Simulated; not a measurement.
# ScS (Fm-3m): notebook

The runs below take ScS through single point, with PBE, LDA, PBEsol, r2SCAN.

Program: an electronic-structure code. These are calculated values, not measurements. Logs are shortened: lines on timing, memory, paths and dates and some standing lists are left out, and cuts for length are marked.

## (1) Starting point

Symmetry: Fm-3m, No. 225, cubic system. The conventional cell has a = 5.166 Å, b = 5.166 Å, c = 5.166 Å, α = 90.00°, β = 90.00°, γ = 90.00°. Sc (site symmetry m-3m) is surrounded by 6 S at 2.58 Å. S (site symmetry m-3m) is surrounded by 6 Sc at 2.58 Å.

## (2) Single point, PBE

input.yaml reads:

```yaml
crystal:
  lattice:
    - [0.0, 2.583, 2.583]
    - [2.583, 0.0, 2.583]
    - [2.583, 2.583, 0.0]
  atoms:
    - { symbol: Sc, position: [0.5, 0.5, 0.5] }
    - { symbol: S, position: [0.0, 0.0, 0.0] }
hamiltonian:
  xc: pbe
  pseudopotentials: { kind: paw }
kpoints:
  mp_grid: { grid: [9, 9, 9] }
scf:
  occupations: { method: gaussian, width: 0.1 }
output:
  forces: true
  stress: true
  eigenvalues: true
```

Potentials or basis: built-in PAW.

Started as:

```sh
$ dft run input.yaml --threads 2 --pin off --max-ram 5632MiB --backend cpu --events-out ev --progress --plain --runs-dir out
```

The program printed:

```text
Warning: RAYON_NUM_THREADS=2 ignored (pool sized by the plan → 2); use --threads N
Engine: dft, aarch64-unknown-linux-gnu
Pseudopotentials: kind: paw
Pseudopotential: Sc, paw, valence charge 11, recommended cutoff 420 eV (normal), Sc.paw
Pseudopotential: S, paw, valence charge 6, recommended cutoff 420 eV (normal), S.paw
Functional definition: PBE
  parameter kappa = 0.804
  parameter beta = 0.06672455060314922
  exchange = pbe_x(kappa = kappa, mu = beta*pi^2/3)
  correlation = pbe_c(beta = beta)
Crystal: 2 atoms, lattice volume = 34.467 Å³
Basis set: ecut = 420 eV, 645 PW (Γ), exchange–correlation on 50×50×50 points (8 copies of the dense FFT grid, shifted against one another)
Bands: 13, of which v1, the nominal top of the filled ones, is band 9 counted from 1 (8 counted from 0)
Symmetry: 48 space group operations
Space group: Fm-3m (ITA 225), of the structure as read, at distance tolerance 3.3e-5 Å
k-points: 35 of 729
Non-local potential: Sc, projectors of the file, l = 0: 3, l = 1: 2, l = 2: 3, l = 3: 1
Non-local potential: S, projectors of the file, l = 0: 2, l = 1: 2, l = 2: 2
PAW form: soft (Blöchl's): semilocal exchange-correlation on the pseudo side does not see the compensation charge
PAW one-centre angular grid: Sc, 590 points (default); XC on 64 Gauss nodes
PAW one-centre angular grid: S, 110 points (default); XC on 64 Gauss nodes
Initial density: superposition of atomic densities (neutral atoms: chi_scale 0, normalization atom), corrected by the library's trained network
Initial wavefunctions: pseudopotential atomic-orbital guess
Functional: x = pbe(κ = 0.804, μ = 0.2195149727645171), c = pbe(β = 0.06672455060314922)
SCF iter   1: F=—  HF=-3041.645352 eV  |F-HF|=—  |Δ(HF+E_count)|=         —  Δρ=9.03e-4  dr2=2.61e-4  ethr=1.77e-3  ⟨swp⟩=6.3  Hψ=5380  notcnv=0
automatic band count: the SCF goes on with 17 bands, as 13 were too few: the levels above may hold too much charge
preconditioner: auto → none  [metal: Δε(μ)=0.050 eV  Ē_g=11.360 eV  σ=0.100 eV  W_gap=0.26  n_scr=8 (ndim 8)  ℏωp=19.0 eV  f_vac=0.000  D(μ)=1.14/eV (n_scr^D=14)  sad-step TF]
SCF iter   2: F=—  HF=-3041.644639 eV  |F-HF|=—  |Δ(HF+E_count)|=   7.13e-4  Δρ=6.19e-4  dr2=1.98e-4  ethr=1.54e-6  ⟨swp⟩=2.3  Hψ=1099  notcnv=0
SCF iter   3: F=—  HF=-3041.644651 eV  |F-HF|=—  |Δ(HF+E_count)|=   1.27e-5  Δρ=1.77e-4  dr2=9.42e-6  ethr=1.16e-6  ⟨swp⟩=2.0  Hψ=625  notcnv=0
SCF iter   4: F=—  HF=-3041.644625 eV  |F-HF|=—  |Δ(HF+E_count)|=   2.60e-5  Δρ=6.76e-5  dr2=1.87e-6  ethr=5.54e-8  ⟨swp⟩=2.5  Hψ=680  notcnv=0
SCF iter   5: F=—  HF=-3041.644625 eV  |F-HF|=—  |Δ(HF+E_count)|=   4.03e-7  Δρ=1.68e-5  dr2=1.41e-7  ethr=1.10e-8  ⟨swp⟩=2.2  Hψ=659  notcnv=0
SCF iter   6: F=-3041.644625 eV  HF=-3041.644625 eV  |F-HF|=2.66e-9  |Δ(HF+E_count)|=   3.33e-8  Δρ=3.18e-6  dr2=3.93e-9  ethr=5.88e-10  ⟨swp⟩=6.6  Hψ=2101  notcnv=0
SCF 1 converged in 6 iterations: F = -3041.644625 eV  dr2 = 3.93e-9
SCF converged after 6 iterations
Free energy (F): -3041.644625 eV
Harris-Foulkes:  -3041.644625 eV  (|F-HF|=2.66e-9)
Internal energy: -3041.638891 eV  (E = F + TS)
E sigma→0 (E₀):  -3041.641758 eV
Entropy (-TS):   -0.005734 eV (-2.867 meV/atom)
Fermi energy:    12.488467 eV
--- Per-component energies (eV) ---
  E_band       = -123.836874
  E_kinetic    = 374.082914
  E_local      = -857.879772  (includes V_loc(G=0)·N_el)
  E_nonlocal   = 110.772773
  E_hartree    = 295.759402
  E_xc         = -204.574806
  E_vxc        = -220.877723  (∫ρ·V_xc dr)
  E_paw        = -1556.110461  (= ΣΔE_a)
  E_vpaw       = -121.452719  (= ΣTr[D̂ρ^β])
  E_aug_tail   = 0.000013  (compensation charges beyond the density's cutoff)
  E_ewald      = -1203.688952
  E_smearing   = -0.005734  (= −TS)
  E_closure    = -0.000000  (closes the sum)
  Σ components = -3041.644625   (vs F -3041.644625, Δ=0.00e0)
--- Forces (eV/Å), atoms counted from 1 ---
  atom   1  Sc     0.00000000    -0.00000000    -0.00000000
  atom   2  S     -0.00000000    -0.00000000    -0.00000000
  max |Σ_I F_I| component: 3.70e-29 eV/Å
--- Stress (GPa, compression-positive) ---
        3.109169       0.000000      -0.000000
       -0.000000       3.109169      -0.000000
       -0.000000      -0.000000       3.109169
  P = ⅓ Tr σ = 3.1092 GPa (31.092 kbar)
--- Band table (eV; the first three rows and the last of 35) ---
  k-point 0: bands = ["-37.8045", "-16.4136", "-16.4136", "-16.4136", "-3.1208", "9.4922", "9.4922", "9.4922", "12.1735", "12.1735", "12.1735", "12.6786", "12.6786", "15.1582", "21.1394", "22.7718", "22.7718"]
  k-point 1: bands = ["-37.8025", "-16.4374", "-16.4157", "-16.4157", "-2.9820", "8.6789", "9.0847", "9.0847", "12.3874", "12.3874", "12.4045", "13.2406", "13.2406", "15.8063", "20.9023", "22.5256", "22.5256"]
  k-point 2: bands = ["-37.7973", "-16.4971", "-16.4209", "-16.4209", "-2.6052", "7.2002", "8.3770", "8.3770", "12.7455", "12.8917", "12.8917", "14.4814", "14.4814", "16.9119", "20.2971", "21.5437", "21.5437"]
  k-point 34: bands = ["-37.7819", "-16.5372", "-16.5125", "-16.4762", "-1.7775", "6.3646", "6.8770", "7.2258", "12.9171", "13.6627", "14.4653", "14.8028", "15.0626", "19.1483", "19.6513", "20.0705", "21.5333"]
```

Run time: 0.79 s. Hardware: 2 threads of Arm Neoverse V1, shared host; peak memory 0.29 GiB.

Results:

| Item | Value |
| --- | --- |
| Free energy | -3041.6446 eV |
| Pressure | 3.1 GPa |
| Band gap on the k mesh | none (metal or under the smearing width) |

## (3) Single point, LDA

input.yaml: that of step 2 with these lines changed.

```diff
@@ -9,3 +9,3 @@
 hamiltonian:
-  xc: pbe
+  xc: lda
   pseudopotentials: { kind: paw }
@@ -14,3 +14,3 @@
 scf:
-  occupations: { method: gaussian, width: 0.1 }
+  occupations: { method: gaussian, width: 0.02 }
 output:
@@ -19 +19,5 @@
   eigenvalues: true
+  write_density: true
+  write_potential: true
+  elf: true
+  volumetric_format: npy
```

Potentials or basis: built-in PAW.

Started as:

```sh
$ dft run input.yaml --threads 2 --pin off --max-ram 5632MiB --backend cpu --events-out ev --progress --plain --runs-dir out
```

The program printed:

```text
Warning: RAYON_NUM_THREADS=2 ignored (pool sized by the plan → 2); use --threads N
[... 4 set-up lines as earlier in the session ...]
Functional definition: SPW92
  exchange = slater_x
  correlation = pw_c
Crystal: 2 atoms, lattice volume = 34.467 Å³
Basis set: ecut = 420 eV, 645 PW (Γ)
Bands: 13, of which v1, the nominal top of the filled ones, is band 9 counted from 1 (8 counted from 0)
[... 2 set-up lines as earlier in the session ...]
k-points: 35 of 729
[... 3 set-up lines as earlier in the session ...]
PAW frozen core: Sc, regenerated for the run's functional, and the local potential with it (the file was generated under x = pbe(κ = 0.804, μ = 0.2195149727645171), c = pbe(β = 0.06672455060314922))
PAW frozen core: S, regenerated for the run's functional, and the local potential with it (the file was generated under x = pbe(κ = 0.804, μ = 0.2195149727645171), c = pbe(β = 0.06672455060314922))
[... 4 set-up lines as earlier in the session ...]
Functional: x = slater, c = lda
SCF iter   1: F=—  HF=-2962.706541 eV  |F-HF|=—  |Δ(HF+E_count)|=         —  Δρ=5.49e-3  dr2=8.50e-3  ethr=1.77e-3  ⟨swp⟩=5.2  Hψ=2448  notcnv=0
preconditioner: auto → none  [insulator: Δε(μ)=0.070 eV  Ē_g=8.680 eV  σ=0.020 eV  W_gap=0.97  n_scr=8 (ndim 8)  ℏωp=19.0 eV  f_vac=0.000  D(μ)=0.67/eV (n_scr^D=0)  ε∞_Penn≈5.8]
SCF iter   2: F=—  HF=-2962.702941 eV  |F-HF|=—  |Δ(HF+E_count)|=   3.60e-3  Δρ=2.73e-3  dr2=2.12e-3  ethr=5.00e-5  ⟨swp⟩=2.1  Hψ=887  notcnv=0  defer=15
SCF iter   3: F=—  HF=-2962.702395 eV  |F-HF|=—  |Δ(HF+E_count)|=   5.45e-4  Δρ=3.32e-4  dr2=3.80e-5  ethr=1.25e-5  ⟨swp⟩=2.0  Hψ=708  notcnv=0  defer=15
SCF iter   4: F=—  HF=-2962.702381 eV  |F-HF|=—  |Δ(HF+E_count)|=   1.39e-5  Δρ=6.41e-5  dr2=5.73e-7  ethr=2.24e-7  ⟨swp⟩=2.8  Hψ=726  notcnv=0  defer=15
iter 5 did not close the SCF: its close was put off for the readings that it lacked (scf_convergence_deferred on its scf_iter line)
SCF iter   5: F=-2962.702381 eV  HF=-2962.702381 eV  |F-HF|=3.24e-9  |Δ(HF+E_count)|=   3.15e-8  Δρ=6.89e-6  dr2=8.06e-9  ethr=3.37e-9  ⟨swp⟩=2.0  Hψ=589  notcnv=0  defer=15
SCF iter   6: F=-2962.702381 eV  HF=-2962.702381 eV  |F-HF|=1.70e-9  |Δ(HF+E_count)|=  1.46e-10  Δρ=2.01e-6  dr2=2.04e-9  ethr=4.74e-11  ⟨swp⟩=6.1  Hψ=2362  notcnv=0
SCF 1 converged in 6 iterations: F = -2962.702381 eV  dr2 = 2.04e-9
SCF converged after 6 iterations
Free energy (F): -2962.702381 eV
Harris-Foulkes:  -2962.702381 eV  (|F-HF|=1.70e-9)
Internal energy: -2962.702240 eV  (E = F + TS)
E sigma→0 (E₀):  -2962.702311 eV
Entropy (-TS):   -0.000141 eV (-0.071 meV/atom)
Fermi energy:    12.167210 eV
--- Per-component energies (eV) ---
  E_band       = -125.960128
  E_kinetic    = 373.687766
  E_local      = -862.224728  (includes V_loc(G=0)·N_el)
  E_nonlocal   = 115.237075
  E_hartree    = 295.344803
  E_xc         = -202.481971
  E_vxc        = -220.358186  (∫ρ·V_xc dr)
  E_paw        = -1479.034365  (= ΣΔE_a)
  E_vpaw       = -122.991915  (= ΣTr[D̂ρ^β])
  E_aug_tail   = 0.000013  (compensation charges beyond the density's cutoff)
  E_ewald      = -1203.688952
  E_core_change = 0.458120  (= ΣΔE_core)
  E_smearing   = -0.000141  (= −TS)
  E_closure    = 0.000000  (closes the sum)
  Σ components = -2962.702381   (vs F -2962.702381, Δ=0.00e0)
--- Forces (eV/Å), atoms counted from 1 ---
  atom   1  Sc     0.00000000    -0.00000000     0.00000000
  atom   2  S     -0.00000000    -0.00000000     0.00000000
  max |Σ_I F_I| component: 5.62e-29 eV/Å
--- Stress (GPa, compression-positive) ---
       -4.399396       0.000000       0.000000
        0.000000      -4.399396       0.000000
       -0.000000      -0.000000      -4.399396
  P = ⅓ Tr σ = -4.3994 GPa (-43.994 kbar)
--- Band table (eV; the first three rows and the last of 35) ---
  k-point 0: bands = ["-37.5805", "-16.4709", "-16.4709", "-16.4709", "-3.3106", "9.2713", "9.2713", "9.2713", "11.8166", "11.8166", "11.8166", "12.3259", "12.3259"]
  k-point 1: bands = ["-37.5783", "-16.4958", "-16.4731", "-16.4731", "-3.1699", "8.4389", "8.8474", "8.8474", "12.0322", "12.0322", "12.0573", "12.9035", "12.9035"]
  k-point 2: bands = ["-37.5728", "-16.5582", "-16.4786", "-16.4786", "-2.7874", "6.9451", "8.1240", "8.1240", "12.4031", "12.5380", "12.5380", "14.1607", "14.1607"]
  k-point 34: bands = ["-37.5563", "-16.6003", "-16.5744", "-16.5364", "-1.9542", "6.1174", "6.6346", "6.9719", "12.5815", "13.3209", "14.1140", "14.4613", "14.7215"]
```

v_z.tsv:

```text
# z_ang	v_es[eV]	v_tot[eV]
# format = dft-planar-average/11
# xc	lda
# density_cutoff_ev	1680
# datasets	Sc=:simpson_from_first_knot:soft:shift=-1598001	S=:simpson_from_first_knot:soft:shift=-1176600
# lattice	0.000000000	2.583000000	2.583000000
# lattice	2.583000000	0.000000000	2.583000000
# lattice	2.583000000	2.583000000	0.000000000
# sites	2
# site	21	2.583000000	2.583000000	2.583000000
# site	16	0.000000000	0.000000000	0.000000000
0.000000	4.745863e0	-6.944206e0
0.146117	4.776820e0	-6.835271e0
0.292233	4.897798e0	-6.509004e0
0.438350	5.195088e0	-5.954785e0
0.584466	5.678441e0	-5.251178e0
0.730583	6.235024e0	-4.564284e0
[... 17 lines left out ...]
3.360681	4.897798e0	-6.509004e0
3.506797	4.776820e0	-6.835271e0
```

Run time: 0.81 s. Hardware: 2 threads of Arm Neoverse V1, shared host; peak memory 0.29 GiB.

Results:

| Property | Result |
| --- | --- |
| Free energy | -2962.7024 eV |
| Pressure | -4.4 GPa |
| Band gap on the k mesh | none (metal or under the smearing width) |

Caveat: the PAW data sets come from PBE, with cores solved anew for the run's functional, which leaves a small shift of forces and pressure.

## (4) Single point, PBEsol

input.yaml reads:

```yaml
crystal:
  lattice:
    - [0.0, 2.583, 2.583]
    - [2.583, 0.0, 2.583]
    - [2.583, 2.583, 0.0]
  atoms:
    - { symbol: Sc, position: [0.5, 0.5, 0.5] }
    - { symbol: S, position: [0.0, 0.0, 0.0] }
hamiltonian:
  xc: pbesol
  pseudopotentials: { kind: paw }
kpoints:
  mp_grid: { grid: [9, 9, 9] }
scf:
  occupations: { method: gaussian, width: 0.05 }
output:
  forces: true
  stress: true
  eigenvalues: true
```

Potentials or basis: built-in PAW.

Started as:

```sh
$ dft run input.yaml --threads 2 --pin off --max-ram 5632MiB --backend cpu --events-out ev --progress --plain --runs-dir out
```

The program printed:

```text
Warning: RAYON_NUM_THREADS=2 ignored (pool sized by the plan → 2); use --threads N
[... 4 set-up lines as earlier in the session ...]
Functional definition: PBEsol
  exchange = pbesol_x
  correlation = pbesol_c
Crystal: 2 atoms, lattice volume = 34.467 Å³
Basis set: ecut = 420 eV, 645 PW (Γ), exchange–correlation on 50×50×50 points (8 copies of the dense FFT grid, shifted against one another)
Bands: 13, of which v1, the nominal top of the filled ones, is band 9 counted from 1 (8 counted from 0)
[... 2 set-up lines as earlier in the session ...]
k-points: 35 of 729
[... 9 set-up lines as earlier in the session ...]
Functional: x = pbesol(κ = 0.804, μ = 0.12345679012345678), c = pbesol(β = 0.046)
SCF iter   1: F=—  HF=-3000.289314 eV  |F-HF|=—  |Δ(HF+E_count)|=         —  Δρ=4.40e-3  dr2=8.55e-3  ethr=1.77e-3  ⟨swp⟩=5.3  Hψ=2375  notcnv=0
preconditioner: auto → none  [insulator: Δε(μ)=0.054 eV  Ē_g=8.775 eV  σ=0.050 eV  W_gap=0.52  n_scr=8 (ndim 8)  ℏωp=19.0 eV  f_vac=0.000  D(μ)=1.13/eV (n_scr^D=14)  ε∞_Penn≈5.7]
SCF iter   2: F=—  HF=-3000.284658 eV  |F-HF|=—  |Δ(HF+E_count)|=   4.66e-3  Δρ=1.58e-3  dr2=1.17e-3  ethr=5.03e-5  ⟨swp⟩=2.5  Hψ=1064  notcnv=0  defer=14
SCF iter   3: F=—  HF=-3000.284494 eV  |F-HF|=—  |Δ(HF+E_count)|=   1.63e-4  Δρ=3.65e-4  dr2=2.14e-5  ethr=6.88e-6  ⟨swp⟩=2.0  Hψ=598  notcnv=0  defer=14
SCF iter   4: F=—  HF=-3000.284483 eV  |F-HF|=—  |Δ(HF+E_count)|=   1.14e-5  Δρ=9.90e-5  dr2=2.72e-6  ethr=1.26e-7  ⟨swp⟩=2.0  Hψ=581  notcnv=0  defer=14
iter 5 did not close the SCF: its close was put off for the readings that it lacked (scf_convergence_deferred on its scf_iter line)
SCF iter   5: F=-3000.284483 eV  HF=-3000.284483 eV  |F-HF|=1.90e-9  |Δ(HF+E_count)|=   5.36e-7  Δρ=6.17e-6  dr2=4.64e-9  ethr=1.60e-8  ⟨swp⟩=2.3  Hψ=575  notcnv=0  defer=14
SCF iter   6: F=-3000.284483 eV  HF=-3000.284483 eV  |F-HF|=3.65e-10  |Δ(HF+E_count)|=   5.69e-9  Δρ=9.79e-7  dr2=4.53e-10  ethr=2.73e-11  ⟨swp⟩=3.2  Hψ=1599  notcnv=0
SCF 1 converged in 6 iterations: F = -3000.284483 eV  dr2 = 4.53e-10
SCF converged after 6 iterations
Free energy (F): -3000.284483 eV
Harris-Foulkes:  -3000.284483 eV  (|F-HF|=3.65e-10)
Internal energy: -3000.283000 eV  (E = F + TS)
E sigma→0 (E₀):  -3000.283742 eV
Entropy (-TS):   -0.001483 eV (-0.742 meV/atom)
Fermi energy:    12.352990 eV
--- Per-component energies (eV) ---
  E_band       = -124.413880
  E_kinetic    = 373.232565
  E_local      = -857.711609  (includes V_loc(G=0)·N_el)
  E_nonlocal   = 111.902936
  E_hartree    = 294.697885
  E_xc         = -202.447013
  E_vxc        = -219.936856  (∫ρ·V_xc dr)
  E_paw        = -1516.459799  (= ΣΔE_a)
  E_vpaw       = -121.296873  (= ΣTr[D̂ρ^β])
  E_aug_tail   = 0.000013  (compensation charges beyond the density's cutoff)
  E_ewald      = -1203.688952
  E_core_change = 0.190974  (= ΣΔE_core)
  E_smearing   = -0.001483  (= −TS)
  E_closure    = -0.000000  (closes the sum)
  Σ components = -3000.284483   (vs F -3000.284483, Δ=0.00e0)
--- Forces (eV/Å), atoms counted from 1 ---
  atom   1  Sc     0.00000000    -0.00000000     0.00000000
  atom   2  S     -0.00000000     0.00000000    -0.00000000
  max |Σ_I F_I| component: 1.81e-29 eV/Å
--- Stress (GPa, compression-positive) ---
       -1.267205       0.000000       0.000000
        0.000000      -1.267205       0.000000
        0.000000       0.000000      -1.267205
  P = ⅓ Tr σ = -1.2672 GPa (-12.672 kbar)
--- Band table (eV; the first three rows and the last of 35) ---
  k-point 0: bands = ["-37.6858", "-16.3905", "-16.3905", "-16.3905", "-3.2020", "9.4166", "9.4166", "9.4166", "12.0265", "12.0265", "12.0265", "12.5430", "12.5430"]
  k-point 1: bands = ["-37.6837", "-16.4151", "-16.3926", "-16.3926", "-3.0613", "8.5846", "8.9990", "8.9990", "12.2437", "12.2437", "12.2611", "13.1150", "13.1150"]
  k-point 2: bands = ["-37.6784", "-16.4766", "-16.3981", "-16.3981", "-2.6788", "7.0867", "8.2809", "8.2809", "12.5976", "12.7539", "12.7539", "14.3700", "14.3700"]
  k-point 34: bands = ["-37.6625", "-16.5180", "-16.4925", "-16.4551", "-1.8382", "6.2454", "6.7618", "7.1186", "12.7828", "13.5351", "14.3333", "14.7011", "14.9488"]
```

Wall time 0.69 s (2 threads of Arm Neoverse V1, shared host); peak memory 0.29 GiB.

Results:

| Quantity | Value |
| --- | --- |
| Free energy | -3000.2845 eV |
| Pressure | -1.3 GPa |
| Band gap on the k mesh | none (metal or under the smearing width) |

Caveat: the PAW data sets come from PBE, with cores solved anew for the run's functional, which leaves a small shift of forces and pressure.

## (5) Single point, r2SCAN, collinear spin, ferromagnetic start

input.yaml: that of step 4 with these lines changed.

```diff
@@ -6,7 +6,9 @@
   atoms:
-    - { symbol: Sc, position: [0.5, 0.5, 0.5] }
+    - { symbol: Sc, position: [0.5, 0.5, 0.5], spin: 0.5 }
     - { symbol: S, position: [0.0, 0.0, 0.0] }
 hamiltonian:
-  xc: pbesol
+  xc: r2scan
   pseudopotentials: { kind: paw }
+magnetization:
+  spin_polarized: true
 kpoints:
```

Started as:

```sh
$ dft run input.yaml --threads 2 --pin off --max-ram 5632MiB --backend cpu --events-out ev --progress --plain --runs-dir out
```

It took 5 s on 2 threads of Arm Neoverse V1, shared host; peak memory 0.41 GiB.

It converged, with:

- Free energy: -3050.6410 eV
- Pressure: 2.7 GPa
- Band gap on the k mesh: none (metal or under the smearing width)
- Net moment: 0.00 μB per cell
- Absolute moment: 0.00 μB per cell

Levels at points of the mesh, in eV from the Fermi level:
Spin up:
| k point | band 7 | band 8 | band 9 | band 10 | band 11 | band 12 |
| --- | --- | --- | --- | --- | --- | --- |
| (0.00, 0.00, 0.00) | -3.43 | -3.43 | -0.34 | -0.34 | -0.34 | 0.20 |
Spin down:
```csv
k point,band 7,band 8,band 9,band 10,band 11,band 12
"(0.00, 0.00, 0.00)",-3.43,-3.43,-0.34,-0.34,-0.34,0.20
```

Caveat: the magnetic or orbital state may not be the lowest; the PAW data sets come from PBE, with cores solved anew for the run's functional, which leaves a small shift of forces and pressure; the starting moments weren't kept.

## (6) Overview

| level | spin | cutoff (eV) | smearing | gap on the mesh (eV) | pressure (GPa) |
| --- | --- | --- | --- | --- | --- |
| PBE | off | 420 | gaussian 0.1 eV | none | 3.1 |
| LDA | off | 420 | gaussian 0.02 eV | none | -4.4 |
| PBEsol | off | 420 | gaussian 0.05 eV | none | -1.3 |
| r2SCAN | collinear, ferromagnetic start | 500 | gaussian 0.05 eV | none | 2.7 |

Alike in all rows: task single point; potentials or basis built-in PAW; cell as given; k mesh 9 × 9 × 9.

Every run on the cell as given and a fine mesh finds a metal. The pressure there spans -4.4 GPa (LDA) to 3.1 GPa (PBE); a positive pressure means that this level wants a larger cell, a negative one a smaller.

Caveats: the PAW data sets come from PBE, with cores solved anew for the run's functional, which leaves a small shift of forces and pressure (some runs); the magnetic or orbital state may not be the lowest (some runs); the starting moments weren't kept (some runs).

Total energies depend on the potentials used, so only differences within one code and one set of settings carry meaning.
